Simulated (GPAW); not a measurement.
# Nb4C3 (Pm-3m) in GPAW: a series of runs

One crystal, Nb4C3, is run at these levels: r2SCAN; tasks: band structure, equation of state.

Program: GPAW 26.7.0. These are calculated values, not measurements. Logs are shortened: lines on timing, memory, paths and dates and some standing lists are left out, and cuts for length are marked. The log counts tension as positive stress, the text compression.

### 1 The crystal as given

It takes space group Pm-3m (No. 221, cubic). Conventional cell: a = 4.471 Å, b = 4.471 Å, c = 4.471 Å, α = 90.00°, β = 90.00°, γ = 90.00°. Around Nb (site symmetry m-3m) lie 6 C at 2.24 Å. Around Nb (site symmetry 4/mmm) lie 4 C at 2.24 Å. C (site symmetry 4/mmm) is surrounded by 6 Nb at 2.24 Å.

The cell comes from a database or a generator and needn't be the stable form of this composition.

### 2 Band structure, r2SCAN

File run.py:

```python
from ase import Atoms
from ase.dft.bandgap import bandgap
from ase.io import write
from ase.units import GPa
from gpaw import GPAW, PW

atoms = Atoms(['Nb', 'Nb', 'Nb', 'Nb', 'C', 'C', 'C'],
              cell=[[4.470766, 0.0, 0.0],
                    [0.0, 4.470766, 0.0],
                    [0.0, 0.0, 4.470766]],
              scaled_positions=[[0.5, 0.5, 0.5],
                                [0.5, 0.0, 0.0],
                                [0.0, 0.0, 0.5],
                                [0.0, 0.5, 0.0],
                                [0.0, 0.5, 0.5],
                                [0.5, 0.5, 0.0],
                                [0.5, 0.0, 0.5]],
              pbc=True)

calc = GPAW(mode=PW(800),
            xc='MGGA_X_R2SCAN+MGGA_C_R2SCAN',
            kpts={'size': (5, 5, 5), 'gamma': True},
            occupations={'name': 'fermi-dirac', 'width': 0.05},
            nbands=57,
            convergence={'density': 1e-05, 'energy': 1e-05},
            maxiter=150,
            txt='gpaw.txt')
atoms.calc = calc
energy = atoms.get_potential_energy()
forces = atoms.get_forces()
stress = atoms.get_stress()
calc.write('gs.gpw')
write('result.traj', atoms)
print(f'Energy: {energy:.6f} eV')
print('Forces (eV/A):')
print(forces.round(4))
print('Stress (GPa):', (stress / GPa).round(3))
print('Fermi level:', round(calc.get_fermi_level(), 4), 'eV')
print(f'Gap: {bandgap(calc)[0]:.4f} eV, direct: {bandgap(calc, direct=True)[0]:.4f} eV')

path = atoms.cell.bandpath('GXMGRX,MR', npoints=100, eps=1e-4)
bs_calc = calc.fixed_density(kpts=path, symmetry='off', nbands=80,
                             convergence={'bands': 'CBM+6.0', 'eigenstates': 1e-6}, txt='bands.txt')
bs = bs_calc.band_structure()
bs.write('bs.json')
print(f'Gap on the path: {bandgap(bs_calc)[0]:.4f} eV')
```

Potentials or basis: GPAW PAW data sets (gpaw-data 1.2.1), pw.

Command:

```bash
$ OMP_NUM_THREADS=1 python run.py
```

gpaw.txt:

```text
__  _  _
 | _ |_)|_||  |
 |__||  | ||/\| - 26.7.0

Input parameters:
  mode=PW(ecut=800.0),
  convergence={'density': 1e-05, 'energy': 1e-05},
  kpts=MonkhorstPack(size=(5, 5, 5), gamma=True),
  maxiter=150,
  nbands=57,
  occupations=Occupations(name='fermi-dirac', width=0.05),
  xc=XC(name='MGGA_X_R2SCAN+MGGA_C_R2SCAN')

Diagonalizing LCAO Hamiltonian
Converting LCAO to pw mode
    .----------.
   /|          |
  / |          |
 *  |          |
 | C|   Nb     |
 |  .----------.
 NbNb  CC     /
 |/          /
 *-----Nb---*

Atoms  # Å, Bohr magnetons
|   | symbol |        x |        y |        z |    initial magnetic moments |
|---|--------|----------|----------|----------|-----------------------------|
| 0 |     Nb | 2.235383 | 2.235383 | 2.235383 | ( 0.0000,  0.0000,  0.0000) |
| 1 |     Nb | 2.235383 | 0.000000 | 0.000000 | ( 0.0000,  0.0000,  0.0000) |
| 2 |     Nb | 0.000000 | 0.000000 | 2.235383 | ( 0.0000,  0.0000,  0.0000) |
| 3 |     Nb | 0.000000 | 2.235383 | 0.000000 | ( 0.0000,  0.0000,  0.0000) |
| 4 |      C | 0.000000 | 2.235383 | 2.235383 | ( 0.0000,  0.0000,  0.0000) |
| 5 |      C | 2.235383 | 2.235383 | 0.000000 | ( 0.0000,  0.0000,  0.0000) |
| 6 |      C | 2.235383 | 0.000000 | 2.235383 | ( 0.0000,  0.0000,  0.0000) |

Unit cell  # Å
| periodic |        x |        y |        z |  lengths |    angles |
|----------|----------|----------|----------|----------|-----------|
|      yes | 4.470766 | 0.000000 | 0.000000 | 4.470766 | 90.000000 |
|      yes | 0.000000 | 4.470766 | 0.000000 | 4.470766 | 90.000000 |
|      yes | 0.000000 | 0.000000 | 4.470766 | 4.470766 | 90.000000 |

Number of symmetries: 48
Symmetry operations  # r_c * U_cc + t_c -> r_c
|    | kind |            matrix            |
|----|------|------------------------------|
|  0 |  E   |  1, 0, 0,  0, 1, 0,  0, 0, 1 |
|  1 |  σ   |  1, 0, 0,  0, 1, 0,  0, 0,-1 |
|  2 |  σ   |  1, 0, 0,  0, 0, 1,  0, 1, 0 |
|  3 |  C4  |  1, 0, 0,  0, 0, 1,  0,-1, 0 |
|  4 |  C4  |  1, 0, 0,  0, 0,-1,  0, 1, 0 |
|  5 |  σ   |  1, 0, 0,  0, 0,-1,  0,-1, 0 |
|  6 |  σ   |  1, 0, 0,  0,-1, 0,  0, 0, 1 |
|  7 |  C2  |  1, 0, 0,  0,-1, 0,  0, 0,-1 |
|  8 |  σ   |  0, 1, 0,  1, 0, 0,  0, 0, 1 |
|  9 |  C2  |  0, 1, 0,  1, 0, 0,  0, 0,-1 |
| 10 |  C3  |  0, 1, 0,  0, 0, 1,  1, 0, 0 |
| 11 |  S6  |  0, 1, 0,  0, 0, 1, -1, 0, 0 |
| 12 |  S6  |  0, 1, 0,  0, 0,-1,  1, 0, 0 |
| 13 |  C3  |  0, 1, 0,  0, 0,-1, -1, 0, 0 |
| 14 |  C4  |  0, 1, 0, -1, 0, 0,  0, 0, 1 |
| 15 |  S4  |  0, 1, 0, -1, 0, 0,  0, 0,-1 |
| 16 |  C3  |  0, 0, 1,  1, 0, 0,  0, 1, 0 |
| 17 |  S6  |  0, 0, 1,  1, 0, 0,  0,-1, 0 |
| 18 |  σ   |  0, 0, 1,  0, 1, 0,  1, 0, 0 |
| 19 |  C4  |  0, 0, 1,  0, 1, 0, -1, 0, 0 |
| 20 |  C2  |  0, 0, 1,  0,-1, 0,  1, 0, 0 |
| 21 |  S4  |  0, 0, 1,  0,-1, 0, -1, 0, 0 |
| 22 |  S6  |  0, 0, 1, -1, 0, 0,  0, 1, 0 |
| 23 |  C3  |  0, 0, 1, -1, 0, 0,  0,-1, 0 |
| 24 |  S6  |  0, 0,-1,  1, 0, 0,  0, 1, 0 |
| 25 |  C3  |  0, 0,-1,  1, 0, 0,  0,-1, 0 |
| 26 |  C4  |  0, 0,-1,  0, 1, 0,  1, 0, 0 |
| 27 |  σ   |  0, 0,-1,  0, 1, 0, -1, 0, 0 |
| 28 |  S4  |  0, 0,-1,  0,-1, 0,  1, 0, 0 |
| 29 |  C2  |  0, 0,-1,  0,-1, 0, -1, 0, 0 |
| 30 |  C3  |  0, 0,-1, -1, 0, 0,  0, 1, 0 |
| 31 |  S6  |  0, 0,-1, -1, 0, 0,  0,-1, 0 |
| 32 |  C4  |  0,-1, 0,  1, 0, 0,  0, 0, 1 |
| 33 |  S4  |  0,-1, 0,  1, 0, 0,  0, 0,-1 |
| 34 |  S6  |  0,-1, 0,  0, 0, 1,  1, 0, 0 |
| 35 |  C3  |  0,-1, 0,  0, 0, 1, -1, 0, 0 |
| 36 |  C3  |  0,-1, 0,  0, 0,-1,  1, 0, 0 |
| 37 |  S6  |  0,-1, 0,  0, 0,-1, -1, 0, 0 |
| 38 |  σ   |  0,-1, 0, -1, 0, 0,  0, 0, 1 |
| 39 |  C2  |  0,-1, 0, -1, 0, 0,  0, 0,-1 |
| 40 |  σ   | -1, 0, 0,  0, 1, 0,  0, 0, 1 |
| 41 |  C2  | -1, 0, 0,  0, 1, 0,  0, 0,-1 |
| 42 |  C2  | -1, 0, 0,  0, 0, 1,  0, 1, 0 |
| 43 |  S4  | -1, 0, 0,  0, 0, 1,  0,-1, 0 |
| 44 |  S4  | -1, 0, 0,  0, 0,-1,  0, 1, 0 |
| 45 |  C2  | -1, 0, 0,  0, 0,-1,  0,-1, 0 |
| 46 |  C2  | -1, 0, 0,  0,-1, 0,  0, 0, 1 |
| 47 |  i   | -1, 0, 0,  0,-1, 0,  0, 0,-1 |

BZ-sampling:
  Number of BZ points: 125
  Number of IBZ points: 10

  Monkhorst-Pack size: [5, 5, 5]
  Monkhorst-Pack shift: [0, 0, 0]

K-points  # in reciprocal-cell coordinates
|   |                                coordinates |     weight |
|---|--------------------------------------------|------------|
| 0 | (  0.00000000,   0.00000000,   0.00000000) | 0.00800000 |
| 1 | (  0.20000000,   0.00000000,   0.00000000) | 0.04800000 |
| 2 | (  0.20000000,   0.20000000,   0.00000000) | 0.09600000 |
| 3 | (  0.20000000,   0.20000000,   0.20000000) | 0.06400000 |
| 4 | (  0.40000000,   0.00000000,   0.00000000) | 0.04800000 |
| 5 | (  0.40000000,   0.20000000,   0.00000000) | 0.19200000 |
| 6 | (  0.40000000,   0.20000000,   0.20000000) | 0.19200000 |
| 7 | (  0.40000000,   0.40000000,   0.00000000) | 0.09600000 |
| 8 | (  0.40000000,   0.40000000,   0.20000000) | 0.19200000 |
| 9 | (  0.40000000,   0.40000000,   0.40000000) | 0.06400000 |

Plane wave coefficients: 4625
Cutoff: 800.0 eV

Spin-components: 1 (collinear spins)
Bands:           57
Projectors:      39
Spin-degeneracy: 2
Datatype:        complex128

Parallelization:
  kpt:    1
  domain: 1
  band:   1

Density:
  Valence electrons: 64.0
  Components: 1
  Grid points: [30 30 30]
  Charge: 0.0  # |e|

Potential:
  Grid points: [30 30 30]

species:
  Nb:
    name:    Niobium
    Z:       41.0
    valence: 13
    core:    28
    charge:  0.0  # [|e|]
    compensation charges:
      type: gauss
      rc: 0.40  # [Å]
      lmax: 2
    cutoffs:
      filter: 2.35  # [Å]
      core: 1.51  # [Å]
    projectors
    | kind |    occ | energy [eV] | rcut [Å] |
    |------|--------|-------------|----------|
    |   4s |  2.000 |     -58.361 |    1.323 |
    |   5s |  1.000 |      -3.980 |    1.323 |
    |   4p |  6.000 |     -34.526 |    1.323 |
    |   5p |  0.000 |      -1.111 |    1.323 |
    |   4d |  4.000 |      -3.041 |    1.244 |
    |    d |        |      24.171 |    1.244 |

    Using partial waves for Nb as LCAO basis

  C:
    name:    Carbon
    Z:       6.0
    valence: 4
    core:    2
    charge:  0.0  # [|e|]
    compensation charges:
      type: gauss
      rc: 0.20  # [Å]
      lmax: 2
    cutoffs:
      filter: 1.14  # [Å]
      core: 1.14  # [Å]
    projectors
    | kind |    occ | energy [eV] | rcut [Å] |
    |------|--------|-------------|----------|
    |   2s |  2.000 |     -13.751 |    0.635 |
    |   2p |  2.000 |      -5.284 |    0.635 |
    |    s |        |      13.461 |    0.635 |
    |    p |        |      21.927 |    0.635 |
    |    d |        |       0.000 |    0.635 |

    Using partial waves for C as LCAO basis

Reference energy: -418707.475503  # eV

eigensolver:
  PPCG
  Converge bands: occupied
  niter=2

density mixing:
  MSR1-Mixer
  Pratt-step length: 0.05
  Maximum mixing coefficient: 0.75
  Old densities: 10
  SVD Regularization: 0.005
  Good broyden scale: 1.0
  Trust region scale: 1.0
  Backstep threshold: 4.0
  History deletion threshold: 6.0
  Fourier metric: weight=20.0, sigma=0.015

occupation numbers:
  Fermi-Dirac:
    width: 0.0500  # eV

poisson solver:
  ecut: 6400.0  # eV

xc functional:
  name: MGGA_X_R2SCAN+MGGA_C_R2SCAN with 2 nearest neighbor stencil

convergence criteria:
- Maximum integral of absolute [dens]ity change: 1e-05 electrons / valence electron
- Maximum [total energy] change in last 3 cyles: 1e-05 eV / valence electron
- Maximum integral of absolute [eigenst]ate change: 4e-08 eV^2 / valence electron
maximum number of iterations: 150

SCF iterations
|iter     | |      energy | eigst |  dens |
|---------|-|-------------|-------|-------|
|iter:   1| | -149.844421 | +0.31 |       |
|iter:   2| | -128.270351 | -1.14 | -0.80 |
|iter:   3| | -125.018845 | -0.17 | -0.84 |
|iter:   4| | -120.791010 | -0.90 | -1.02 |
|iter:   5| | -120.503756 | -2.02 | -1.50 |
|iter:   6| | -120.523487 | -2.36 | -1.73 |
|iter:   7| | -120.526436 | -3.27 | -2.24 |
|iter:   8| | -120.527799 | -3.73 | -2.56 |
|iter:   9| | -120.527667 | -5.32 | -3.24 |
|iter:  10| | -120.527668c| -6.86 | -4.21 |
|iter:  11| | -120.527669c| -7.53c| -4.58 |
|iter:  12| | -120.527668c| -8.12c| -5.19c|

Converged in 12 steps
Energy contributions relative to reference atoms: (reference = -418707.475503)

Energy contributions:
  Kinetic:          -2.989102
  Coulomb:         -21.752236
  Zero:             -0.552747
  External:          0.000000
  Xc:              -95.215069
  Entropy:          -0.037030
  Spinorbit:         0.000000
  ----------------------------
  Free energy:    -120.546184
  Extrapolated:   -120.527668

dipole moment: (-41.659241, -41.659241, -41.659241)  # |e|*Ang

Fermi level: 11.866
Eigenvalues  # (at kpt = [0.000, 0.000, 0.000])
| band index |      eig [eV] | occ [0-2] |
|------------|---------------|-----------|
|          0 |       -45.627 |     2.000 |
|        ... |               |           |
|         27 |        10.891 |     2.000 |
|         28 |        10.891 |     2.000 |
|         29 |        11.385 |     2.000 |
|         30 |        11.385 |     2.000 |
|         31 |        11.385 |     2.000 |
|         32 |        11.541 |     1.997 |
[... 8 lines left out ...]
|         41 |        15.709 |     0.000 |
|         42 |        15.709 |     0.000 |
|        ... |               |           |
|         56 |        28.445 |     0.000 |

No gap
No difference between direct/indirect transitions

Forces  # eV/Ang
|       x |        y |       z |
|---------|----------|---------|
| 0.00000 |  0.00000 | 0.00000 |  # Nb   0
| 0.00000 |  0.00000 | 0.00000 |  # Nb   1
| 0.00000 |  0.00000 | 0.00000 |  # Nb   2
| 0.00000 | -0.00000 | 0.00000 |  # Nb   3
| 0.00000 |  0.00000 | 0.00000 |  # C    4
| 0.00000 |  0.00000 | 0.00000 |  # C    5
| 0.00000 |  0.00000 | 0.00000 |  # C    6

Stress tensor  # eV/Ang^3
|        x |        y |        z |
|----------|----------|----------|
| 0.030478 | 0.000000 | 0.000000 |
| 0.000000 | 0.030478 | 0.000000 |
| 0.000000 | 0.000000 | 0.030478 |

# Writing to gs.gpw (mode='')
```

Wall time 13 min (1 thread of Arm Neoverse V2, shared host); peak memory 1.1 GiB.

What came out:

* Free energy: -120.5462 eV
* Pressure: -4.9 GPa
* Band gap along the path: none (metal or under the smearing width)

Levels at the corners of the path, in eV from the Fermi level:
```csv
point,band 29,band 30,band 31,band 32,band 33,band 34,band 35,band 36
Γ,-0.97,-0.48,-0.48,-0.48,-0.33,-0.33,-0.33,1.05
X,-1.96,-1.68,-1.68,0.31,0.31,1.00,1.51,2.33
M,-1.48,-1.46,-0.29,-0.29,1.52,1.52,1.58,1.76
Γ,-0.97,-0.48,-0.48,-0.48,-0.33,-0.33,-0.33,1.05
R,-1.00,-1.00,-1.00,0.47,2.84,2.84,2.84,2.91
X,-1.96,-1.68,-1.68,0.31,0.31,1.00,1.51,2.33
M,-1.48,-1.46,-0.29,-0.29,1.52,1.52,1.58,1.76
R,-1.00,-1.00,-1.00,0.47,2.84,2.84,2.84,2.91
```

Caveat: the PAW data sets were made with another functional, which shifts forces and pressure a little.

### 3 Equation of state, r2SCAN

File run.py:

```python
from ase import Atoms
from ase.eos import EquationOfState
from ase.io import Trajectory
from ase.units import GPa
from gpaw import GPAW, PW

atoms = Atoms(['Nb', 'Nb', 'Nb', 'Nb', 'C', 'C', 'C'],
              cell=[[4.470766, 0.0, 0.0],
                    [0.0, 4.470766, 0.0],
                    [0.0, 0.0, 4.470766]],
              scaled_positions=[[0.5, 0.5, 0.5],
                                [0.5, 0.0, 0.0],
                                [0.0, 0.0, 0.5],
                                [0.0, 0.5, 0.0],
                                [0.0, 0.5, 0.5],
                                [0.5, 0.5, 0.0],
                                [0.5, 0.0, 0.5]],
              pbc=True)

traj = Trajectory('eos.traj', 'w')
volumes, energies = [], []
for x in [0.94, 0.96, 0.98, 1.0, 1.02, 1.04, 1.06]:
    a = atoms.copy()
    a.set_cell(atoms.cell * x**(1 / 3), scale_atoms=True)
    calc = GPAW(mode=PW(800),
                xc='MGGA_X_R2SCAN+MGGA_C_R2SCAN',
                kpts={'size': (5, 5, 5), 'gamma': True},
                occupations={'name': 'fermi-dirac', 'width': 0.05},
                nbands=57,
                convergence={'density': 1e-05, 'energy': 1e-05},
                maxiter=150,
                txt=f'eos-{x:.2f}.txt')
    a.calc = calc
    energies.append(a.get_potential_energy(force_consistent=True))
    volumes.append(a.get_volume())
    p = -a.get_stress()[:3].mean() / GPa
    calc.write(f'eos-{x:.2f}.gpw')
    traj.write(a)
    print(f'{x:.2f} {volumes[-1]:10.4f} A^3 {energies[-1]:14.6f} eV {p:9.3f} GPa', flush=True)

v0, e0, B = EquationOfState(volumes, energies, eos='birchmurnaghan').fit()
print(f'V0 = {v0:.4f} A^3, E0 = {e0:.6f} eV, B0 = {B / GPa:.2f} GPa')
```

Potentials or basis: GPAW PAW data sets (gpaw-data 1.2.1), pw.

Command:

```bash
$ OMP_NUM_THREADS=1 python run.py
```

Output:

```text
__  _  _
 | _ |_)|_||  |
 |__||  | ||/\| - 26.7.0

Input parameters:
  mode=PW(ecut=800.0),
  convergence={'density': 1e-05, 'energy': 1e-05},
  kpts=MonkhorstPack(size=(5, 5, 5), gamma=True),
  maxiter=150,
  nbands=57,
  occupations=Occupations(name='fermi-dirac', width=0.05),
  xc=XC(name='MGGA_X_R2SCAN+MGGA_C_R2SCAN')

Diagonalizing LCAO Hamiltonian
Converting LCAO to pw mode
    .----------.
   /|          |
  / |          |
 *  |          |
 | C|   Nb     |
 |  .----------.
 NbNb  CC     /
 |/          /
 *-----Nb---*

Atoms  # Å, Bohr magnetons
|   | symbol |        x |        y |        z |    initial magnetic moments |
|---|--------|----------|----------|----------|-----------------------------|
| 0 |     Nb | 2.189750 | 2.189750 | 2.189750 | ( 0.0000,  0.0000,  0.0000) |
| 1 |     Nb | 2.189750 | 0.000000 | 0.000000 | ( 0.0000,  0.0000,  0.0000) |
| 2 |     Nb | 0.000000 | 0.000000 | 2.189750 | ( 0.0000,  0.0000,  0.0000) |
| 3 |     Nb | 0.000000 | 2.189750 | 0.000000 | ( 0.0000,  0.0000,  0.0000) |
| 4 |      C | 0.000000 | 2.189750 | 2.189750 | ( 0.0000,  0.0000,  0.0000) |
| 5 |      C | 2.189750 | 2.189750 | 0.000000 | ( 0.0000,  0.0000,  0.0000) |
| 6 |      C | 2.189750 | 0.000000 | 2.189750 | ( 0.0000,  0.0000,  0.0000) |

Unit cell  # Å
| periodic |        x |        y |        z |  lengths |    angles |
|----------|----------|----------|----------|----------|-----------|
|      yes | 4.379500 | 0.000000 | 0.000000 | 4.379500 | 90.000000 |
|      yes | 0.000000 | 4.379500 | 0.000000 | 4.379500 | 90.000000 |
[... 175 lines left out ...]
xc functional:
  name: MGGA_X_R2SCAN+MGGA_C_R2SCAN with 2 nearest neighbor stencil

convergence criteria:
- Maximum integral of absolute [dens]ity change: 1e-05 electrons / valence electron
- Maximum [total energy] change in last 3 cyles: 1e-05 eV / valence electron
- Maximum integral of absolute [eigenst]ate change: 4e-08 eV^2 / valence electron
maximum number of iterations: 150

SCF iterations
|iter     | |      energy | eigst |  dens |
|---------|-|-------------|-------|-------|
|iter:   1| | -149.540424 | +0.34 |       |
|iter:   2| | -128.165085 | -1.14 | -0.81 |
|iter:   3| | -124.651707 | -0.18 | -0.85 |
|iter:   4| | -120.649792 | -0.91 | -1.04 |
|iter:   5| | -120.361968 | -2.08 | -1.51 |
|iter:   6| | -120.400667 | -2.40 | -1.76 |
|iter:   7| | -120.401425 | -3.29 | -2.26 |
|iter:   8| | -120.402686 | -3.81 | -2.60 |
|iter:   9| | -120.402607 | -5.51 | -3.33 |
|iter:  10| | -120.402602c| -6.88 | -4.18 |
|iter:  11| | -120.402603c| -7.66c| -4.66 |
|iter:  12| | -120.402603c| -8.35c| -5.30c|

Converged in 12 steps
Energy contributions relative to reference atoms: (reference = -418707.475503)

Energy contributions:
  Kinetic:          31.757678
  Coulomb:         -49.642543
  Zero:             -0.656925
  External:          0.000000
  Xc:             -101.844053
  Entropy:          -0.033518
  Spinorbit:         0.000000
  ----------------------------
  Free energy:    -120.419362
  Extrapolated:   -120.402603

dipole moment: (-40.778336, -40.778336, -40.778336)  # |e|*Ang

Fermi level: 12.765
Eigenvalues  # (at kpt = [0.000, 0.000, 0.000])
| band index |      eig [eV] | occ [0-2] |
|------------|---------------|-----------|
|          0 |       -44.547 |     2.000 |
|        ... |               |           |
|         27 |        11.827 |     2.000 |
|         28 |        11.827 |     2.000 |
|         29 |        12.227 |     2.000 |
|         30 |        12.227 |     2.000 |
|         31 |        12.227 |     2.000 |
|         32 |        12.443 |     1.997 |
[... 8 lines left out ...]
|         41 |        16.996 |     0.000 |
|         42 |        16.996 |     0.000 |
|        ... |               |           |
|         56 |        30.038 |     0.000 |

No gap
No difference between direct/indirect transitions

Stress tensor  # eV/Ang^3
|         x |         y |         z |
|-----------|-----------|-----------|
| -0.081148 |  0.000000 |  0.000000 |
|  0.000000 | -0.081148 |  0.000000 |
|  0.000000 |  0.000000 | -0.081148 |

# Writing to eos-0.94.gpw (mode='')
```

stdout:

```text
0.94    83.9989 A^3    -120.419362 eV    13.001 GPa
0.96    85.7861 A^3    -120.529163 eV     6.438 GPa
0.98    87.5733 A^3    -120.569331 eV     0.497 GPa
1.00    89.3605 A^3    -120.546184 eV    -4.883 GPa
1.02    91.1478 A^3    -120.466098 eV    -9.749 GPa
1.04    92.9350 A^3    -120.334281 eV   -14.144 GPa
1.06    94.7222 A^3    -120.155936 eV   -18.107 GPa
V0 = 87.7850 A^3, E0 = -120.569710 eV, B0 = 274.36 GPa
```

Run time: 16 min. Hardware: 1 thread of Arm Neoverse V2, shared host; peak memory 1 GiB.

Results:

```yaml
Equilibrium_volume: "12.54 Å³/atom (rough: see the caveat)"
Bulk_modulus: 274 GPa (rough)
```

Energy against volume, from the lowest point:
```tsv
volume (Å³/atom)	energy (meV/atom)
12.000	21.42
12.255	5.74
12.510	0.00
12.766	3.31
13.021	14.75
13.276	33.58
13.532	59.06
```

Caveat: the PAW data sets were made with another functional, which shifts forces and pressure a little.
